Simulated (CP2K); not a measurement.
Crystal: PIr2.

```
Ir P
1.0
     3.91384    0.00000    0.00000
     1.95692    3.38948    0.00000
     1.95692    1.12983    3.19563
Ir P
2 1
Direct
  0.75000 0.75000 0.75000
  0.25000 0.25000 0.25000
  0.00000 0.00000 0.00000
```

Base run:

| Quantity | Value |
| --- | --- |
| Program | CP2K 2026.2 |
| Functional | r2SCAN |
| Potentials or basis | POTENTIAL_UZH Ir GTH-SCAN-q17, P GTH-SCAN-q5; TZVP-MOLOPT-SCAN-GTH basis |
| Density cutoff | 9184 eV |
| k mesh | 8 × 8 × 8 |
| Occupations | fermi-dirac, width 0.01 eV |
| Spin | no spin polarisation |

Its results: band gap on the k mesh none (metal or under the smearing width); pressure -2.8 GPa.

Task: The run is repeated on the same cell with these changes: functional from r2SCAN to SCAN; occupations from fermi-dirac, width 0.01 eV to fermi-dirac, width 0.05 eV. What comes out?

Result: Band gap on the k mesh none (metal or under the smearing width); pressure -6.2 GPa.

Caveats: spin-orbit coupling is left out, which moves the levels of the heavy elements; the basis of atomic orbitals isn't converged, which shifts pressures, moduli and gaps.

Wall time of the runs with 3 atoms in the input: SCAN band structure, 88 s; r2SCAN band structure, 89 s. They ran on one thread of Arm Neoverse V2. Launch command: `OMP_NUM_THREADS=1 cp2k.psmp -i pir2_bands.inp -o pir2_bands.out`. This isn't a like-for-like benchmark. The hosts were shared, so the times are rough.
